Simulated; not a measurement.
Runs of the program on ScF3. The structure is cubic, space group Pm-3m (No. 221). Conventional cell: a = 4.012 Å, b = 4.012 Å, c = 4.012 Å, α = 90.00°, β = 90.00°, γ = 90.00°. Around Sc (site symmetry m-3m) lie 6 F at 2.01 Å. F (site symmetry 4/mmm) is surrounded by 2 Sc at 2.01 Å.

```tsv
task	level	cell	cutoff (eV)	basis error allowed	gap on the mesh (eV)	pressure (GPa)	V0 of scaled cells (Å³/atom)	B0 (GPa)
single point	PBEsol	as given	384	0.001 eV/atom	6.32	(a)	-	-
equation of state	LDA	as given	-	0.002 eV/atom	-	-	(b)	107
equation of state	PBEsol	as given	-	0.001 eV/atom	-	-	16.25	96
single point	PBEsol	atoms moved at random, drawn with an rms of 0.05 Å	409	0.001 eV/atom	6.34	1.0	-	-
equation of state	r2SCAN	as given	-	0.002 eV/atom	-	-	16.35	99
```

Alike in all rows: potentials or basis all-electron LAPW, scalar-relativistic; no spin polarisation; k mesh 7 × 7 × 7; smearing fermi-dirac 0.05 eV.

Question: Fill in the values left out.

Answer: (a) 0.6; (b) 15.68.

Caveats: an odd mesh through Γ misses points on the zone boundary, where band edges often lie (some runs).

The runs don't all hold the same shells in valence.

Timing: 5 timed runs behind this (inputs of 4 atoms) took 13 s to 3.4 min of wall time each (median 78 s), on 2 threads of Arm Neoverse V1 or Intel Xeon at 2.5 GHz (Skylake/Cascade Lake). For example: LDA equation of state, 59 s; PBEsol single point (2 runs), 13 s to 3.4 min each. This isn't a like-for-like benchmark. The hosts were shared, and the program was a development build.
